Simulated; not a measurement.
# HfS2: band structure with PBE

**What was measured.**

From “Stress-Tuned Optical Transitions in Layered 1T-MX2 (M=Hf, Zr, Sn; X=S, Se) Crystals”, 2022, pmc:9565717, for a bulk crystal of HfS2: band gap 1.96 eV (indirect).

Crystal: HfS2.

```
Hf S
1.0
     3.63966    0.00000    0.00000
    -1.81983    3.15204    0.00000
     0.00000    0.00000    6.05556
Hf S
1 2
Direct
  0.00000 0.00000 0.00000
  0.33333 0.66667 0.23605
  0.66667 0.33333 0.76395
```

The cell is a database's computed one.

* Program: an electronic-structure code
* Task: band structure
* Functional: PBE
* Potentials or basis: built-in PAW
* Cutoff: 420 eV (not typed: the program's choice for these potentials)
* k mesh: 6 × 6 × 4
* Occupations: fermi-dirac, width 0.05 eV
* Spin: spin-orbit coupling, no magnetisation
* Path: [["G", "M", "K", "G", "A", "L", "H", "A"], ["L", "M"], ["K", "H"]]
* Points for each segment of the path: 14

```json
{
  "Pressure": "1.8 GPa",
  "Largest force": "0.196 eV/Å",
  "Band gap on the k mesh": "1.15 eV, indirect (least direct gap 1.95 eV)",
  "Band gap along the path": "1.15 eV, indirect (least direct gap 1.95 eV)"
}
```

Forces on the atoms (eV/Å):
```
Hf   0.000  0.000  0.000
S    0.000  0.000  0.196
S    0.000  0.000 -0.196
```

Stress tensor (GPa, compression positive):
```
1.53 0.00 0.00
0.00 1.53 0.00
0.00 0.00 2.29
```

Levels at the corners of the path, in eV from the valence-band top:
```
point  band 35  band 36  band 37  band 38  band 39  band 40  band 41  band 42
    Γ    -0.04    -0.04     0.00     0.00     1.95     1.95     1.99     1.99
    M    -1.80    -1.80    -1.25    -1.25     1.29     1.29     3.90     3.90
    K    -2.05    -2.05    -1.65    -1.65     2.58     2.58     3.58     3.58
    Γ    -0.04    -0.04     0.00     0.00     1.95     1.95     1.99     1.99
    A    -0.23    -0.23    -0.09    -0.09     1.94     1.94     1.96     1.96
    L    -1.16    -1.16    -0.88    -0.88     1.15     1.15     3.91     3.91
    H    -1.80    -1.80    -1.79    -1.79     2.73     2.73     3.32     3.32
    A    -0.23    -0.23    -0.09    -0.09     1.94     1.94     1.96     1.96
    L    -1.16    -1.16    -0.88    -0.88     1.15     1.15     3.91     3.91
    M    -1.80    -1.80    -1.25    -1.25     1.29     1.29     3.90     3.90
    K    -2.05    -2.05    -1.65    -1.65     2.58     2.58     3.58     3.58
    H    -1.80    -1.80    -1.79    -1.79     2.73     2.73     3.32     3.32
```

Wall time 81 s on 2 threads of Intel(R) Xeon(R) Processor @ 2.50GHz (Skylake/Cascade Lake), on a shared host, peak memory 0.7 GiB.

Measured gap of HfS2: 1.96 eV (indirect; quoted in “Stress-Tuned Optical Transitions in Layered 1T-MX2 (M=Hf, Zr, Sn; X=S, Se) Crystals”, 2022, pmc:9565717). This calculation gives 1.15 eV (-0.81 eV). The value is that of PBE, without temperature or zero-point motion. Semilocal functionals fall short of measured gaps as a rule. The cell is a database's relaxed one, not the measured one, which moves gaps too.

Caveat: this functional lacks dispersion, which binds the layers, so the pressure and a relaxed spacing across them are unreliable.
